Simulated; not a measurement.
**Sensitivity of the gradients in SiC with Bi replacing Si to the input**

Cell: a supercell of SiC (wurtzite type, P6_3mc) built from an entry of the Crystallography Open Database (COD), with the ions relaxed around the defect (PBE).

Space group Cm (No. 8); a = 10.6556, b = 6.1520, c = 10.0960 Å.

| site | Wyckoff | site symmetry | x | y | z |
| --- | --- | --- | --- | --- | --- |
| Bi | 2a | m | 0.1636 | 0.0000 | 0.9919 |
| Si2 | 2a | m | 0.1669 | 0.9999 | 0.4972 |
| Si3 | 2a | m | 0.1661 | 0.4999 | 0.9988 |
| Si4 | 2a | m | 0.1683 | 0.4999 | 0.4969 |
| Si5 | 4b | 1 | 0.9165 | 0.7479 | 0.9988 |
| Si6 | 4b | 1 | 0.9163 | 0.7515 | 0.4966 |
| Si9 | 4b | 1 | 0.0822 | 0.7448 | 0.7396 |
| Si10 | 4b | 1 | 0.0817 | 0.7446 | 0.2544 |
| Si13 | 2a | m | 0.8376 | 0.4999 | 0.7397 |
| Si14 | 2a | m | 0.8357 | 0.4999 | 0.2536 |
| Si15 | 2a | m | 0.8339 | 0.9999 | 0.7486 |
| Si16 | 2a | m | 0.8334 | 0.9999 | 0.2483 |
| C17 | 2a | m | 0.1677 | 0.9998 | 0.7767 |
| C18 | 2a | m | 0.1663 | 0.9999 | 0.3087 |
| C19 | 2a | m | 0.1665 | 0.4999 | 0.8106 |
| C20 | 2a | m | 0.1690 | 0.4999 | 0.3132 |
| C21 | 4b | 1 | 0.9176 | 0.7490 | 0.8107 |
| C22 | 4b | 1 | 0.9155 | 0.7525 | 0.3126 |
| C25 | 4b | 1 | 0.0827 | 0.7470 | 0.5554 |
| C26 | 4b | 1 | 0.0731 | 0.7186 | 0.0721 |
| C29 | 2a | m | 0.8356 | 0.4999 | 0.5554 |
| C30 | 2a | m | 0.8495 | 0.4999 | 0.0704 |
| C31 | 2a | m | 0.8338 | 0.9999 | 0.5626 |
| C32 | 2a | m | 0.8335 | 0.9999 | 0.0600 |

One atom of each set is listed; the run and its k-mesh use a cell of 32 atoms with edges of 6.15, 6.15, 10.10 Å.

Reference run. Computed with an electronic-structure code: DFT, PBE, plane waves and PAW, scalar-relativistic, collinear spin, 420 eV cutoff, Γ-centred 4×4×2 k-points, Fermi–Dirac smearing 0.01 eV. Start moments as typed (μB): 1 on each Bi, none on the rest.

**Question.** The input is changed as follows: `hamiltonian.dispersion`: not typed → d4; `basis.ecutwfc`: not typed → 800 eV; `kpoints.mp_grid.shift`: not typed → [0.5, 0.5, 0.5]. What happens to V_zz (10²¹ V/m²) and η?

**Answer.** 

```tsv
site	V_zz reference	η reference	V_zz changed	η changed
Bi	11.08	0.19	10.59	0.30
Si2	0.59	0.03	0.54	0.03
Si10	0.82	0.83	0.80	0.76
Si12	0.82	0.82	0.81	0.74
Si13	-0.99	0.76	-0.99	0.86
C17	1.91	0.03	1.77	0.03
C19	-0.33	0.96	0.33	1.00
C20	0.17	0.78	0.17	0.90
C21	-0.32	1.00	0.32	0.96
C26	2.00	0.09	1.93	0.11
C28	2.00	0.09	1.89	0.11
C30	1.96	0.10	1.95	0.10
```

The largest change of V_zz along a kept axis is on Bi, from 11.08 to 10.59. In per cent, |V_zz| changes by -4 on Bi (all sites that start above 2). On C19, C21 the largest principal value lies along another axis in the second run, so the two V_zz can't be compared directly. The table leaves out 16 of the 28 sites, with |V_zz| up to 1.42; their tensors move by 0.05 at most along any direction. The statements above cover all sites. The dispersion term itself leaves the density as it is. Its pressure is 9 GPa, against 13 GPa in the reference run. The absolute magnetisation of the cell goes from 0.2 to 0.1 μB.

On the reference run: The defect repeats with the cell of 32 atoms, so it feels its images: sites between two images don't show the values beside a lone defect, and zeros or small values of η there can come from the images' arrangement. C and Si carry a gradient in the pure host already, so the values there aren't the defect's effect alone. The centre was started off its lattice site, so that it could distort. The defect cell has no gap above 0.1 eV on its mesh, so the values can hang on the smearing and the k-mesh. Spin–orbit coupling is left out, which by the program's warning shifts gradients at and beside heavy atoms such as Bi by some per cent, and by up to a factor of two. The cell keeps the host's lattice, where the PBE pressure is 13 GPa. The run lost most of its start moments on Bi; a state with other moments may lie lower.

Timing: of two timed runs behind this (inputs of 32 atoms), the shorter took 4.4 min of wall time and the longer 5.4 min, on 4 threads of Arm Neoverse V1. Launch command: `dft run input.yaml --threads 4 --pin off --max-ram 8192MiB --backend cpu --events-out ev --progress --plain --runs-dir out`. The machines were shared, and the program was a development build.
